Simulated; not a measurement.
SrSi2: the relaxed cell by functional

The starting cell is an entry of the Crystallography Open Database (2004):

```yaml
crystal:
  lattice:
    - [-2.21450, 2.21450, 6.92100]
    - [2.21450, -2.21450, 6.92100]
    - [2.21450, 2.21450, -6.92100]
  atoms:
    - { symbol: Sr, position: [0.75000, 0.25000, 0.50000] }
    - { symbol: Sr, position: [0.00000, 0.00000, 0.00000] }
    - { symbol: Si, position: [0.41603, 0.41603, 0.00000] }
    - { symbol: Si, position: [0.16603, 0.66603, 0.50000] }
    - { symbol: Si, position: [0.33397, 0.83397, 0.50000] }
    - { symbol: Si, position: [0.58397, 0.58397, 0.00000] }
```

Atoms and cell were relaxed at zero pressure with plane-wave PAW DFT (one set of PAW datasets, made under PBE, for all functionals; 420 eV; 8×8×8 Γ-centred mesh, fermi-dirac occupations of width 0.100 eV; no spin polarisation, no spin-orbit coupling, no dispersion correction), keeping the symmetry (I4_1/amd, No. 141).

Problem. Which functional gives the smallest cell, and how wide is the spread?

Solution. The relaxed conventional cells:

| functional | a (Å) | c (Å) | volume (Å³/atom) | formation energy (eV/atom) |
| --- | --- | --- | --- | --- |
| LDA | 4.342 | 13.623 | 21.40 | -0.465 |
| PBEsol | 4.389 | 13.725 | 22.03 | -0.434 |
| PBE | 4.467 | 13.824 | 22.99 | -0.368 |
| the entry | 4.429 | 13.842 | 22.63 | – |

LDA gives the smallest volume and PBE the largest, 7.4 % more, the usual order, since LDA overbinds and PBE's gradient terms loosen the lattice. Against the entry's volume: LDA -5.4 %, PBEsol -2.6 %, PBE +1.6 %; PBE comes nearest. The formation energies span 0.10 eV an atom, lowest under LDA.

Caveats: each relaxation keeps the start's symmetry, so a distorted cell may lie lower; computed cells are at 0 K with fixed nuclei, while the entry holds thermal expansion, often some tenths of a per cent in volume and more in soft crystals; formation energies are at zero smearing against the elements' usual phases under the same functional, gases as free molecules, uncorrected.

Cost: 4 timed runs behind this (inputs of 6 atoms) took 24 to 49 s of wall time each, on 2 threads of Arm Neoverse V1. Launch command: `dft run input.yaml --threads 2 --pin off --max-ram 5632MiB --backend cpu --events-out ev --progress --plain --runs-dir out`. The hosts were shared, and the program was a development build.
